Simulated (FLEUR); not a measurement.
# MnSe under changes of volume

One of the cells (20.443 Å³/atom); the others are scaled copies at fixed shape and fractional positions:

```
Se Mn
1.0
     0.00000    2.73429    2.73429
     2.73429    0.00000    2.73429
     2.73429    2.73429    0.00000
Se Mn
1 1
Cartesian
  2.7343 2.7343 2.7343
  0.0000 0.0000 0.0000
```

The cell is a database's computed one.

| Item | Value |
| --- | --- |
| Program | FLEUR MaX-R8.1 (later development tree) |
| Functional | r2SCAN |
| Potentials or basis | all-electron |
| Basis | FLAPW |
| Kmax | 4.22 1/bohr |
| k mesh | 8 × 8 × 8 |
| Occupations | fermi-dirac, width 0.05 eV |
| Spin | collinear spin, ferromagnetic start |
| Starting moments | [0.0, 4.0] μB |

```csv
volume (Å³/atom),energy over the lowest point (meV/atom),moment (μB per cell)
19.216,?,?
19.625,7.37,4.96
20.443,0.00,4.99
21.260,7.09,5.00
21.669,14.87,5.00
```

Q: What does the run at 19.216 Å³/atom give?

A: Energy over the lowest point 17.38 meV/atom; moment 4.94 μB per cell.

Worked out: A Birch-Murnaghan fit of order 2 (a polynomial in V^(-2/3)) to the other rows has its minimum at 20.43 Å³/atom with B0 = V·E''(V) = 70 GPa. It gives 17.28 meV/atom at 19.216 Å³/atom, against the run's 17.38. A parabola through the other rows of the moment, of slope 0.058 μB per Å³/atom there, extrapolates to 4.94 μB, against the run's 4.94.

Energies are extrapolated to zero smearing.

Caveats: the meta-GGA is that of a development version, with a GGA for the radial functions and cores and without core tails; a cell with one magnetic atom can't hold antiferromagnetic order, which such compounds often take.

Cost: 5 timed runs behind this (r2SCAN equation of state; inputs of 2 atoms) needed 1.9 to 2.4 min of wall time each (median 2.1 min), on one thread of Intel Xeon Platinum 8259CL (Skylake/Cascade Lake). Launch command: `inpgen -f crystal.txt -profile fastHighL; fleur_MPI`. The hosts were shared with other jobs.
